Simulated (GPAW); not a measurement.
The system is AlRh.

```
Rh Al
1.0
     2.97732    0.00000    0.00000
     0.00000    2.97732    0.00000
     0.00000    0.00000    2.97732
Rh Al
1 1
Cartesian
  1.4887 1.4887 1.4887
  0.0000 0.0000 0.0000
```

The cell comes from a database or a generator and needn't be the stable form of this composition.

| Property | Result |
| --- | --- |
| Program | GPAW 26.7.0 |
| Task | relaxation of cell and atoms |
| Functional | LDA |
| Potentials or basis | the program's PAW data sets (release 1.2.1) made for this functional |
| Cutoff | 600 eV |
| Basis | pw |
| k mesh | 9 × 9 × 9 |
| Occupations | fermi-dirac, width 0.05 eV |
| Spin | no spin polarisation |
| Hubbard terms | Rh d U = 2 eV |

At the start: pressure -6.8 GPa; volume 13.20 Å³/atom.

Where does the relaxation end?

Over 3 steps the energy falls by 9.3 meV/atom and the volume is 12.76 Å³/atom (-3.3 %); space group Pm-3m (No. 221, to 0.05 Å).

The path:
```csv
step,energy change (eV),largest force (eV/Å),pressure (GPa),volume (Å³)
1,0.0000,0.0000,-6.82,26.39
2,-0.0111,0.0000,-4.44,26.08
3,-0.0186,0.0000,0.20,25.52
```

Final structure:
```yaml
crystal:
  lattice:
    - [2.94400, 0.00000, 0.00000]
    - [0.00000, 2.94400, 0.00000]
    - [0.00000, 0.00000, 2.94400]
  atoms:
    - { symbol: Rh, position: [0.50000, 0.50000, 0.50000] }
    - { symbol: Al, position: [0.00000, 0.00000, 0.00000] }
```

Caveat: the real-space grid changes only in steps as the cell moves; U without spin polarisation on a metal has little footing; the U is typed as a test and isn't derived for this compound.

The LDA+U cell relaxation behind this (2 atoms in its input) took 27 s (wall time) on one thread of Arm Neoverse V2. The host was shared, so the time is rough.
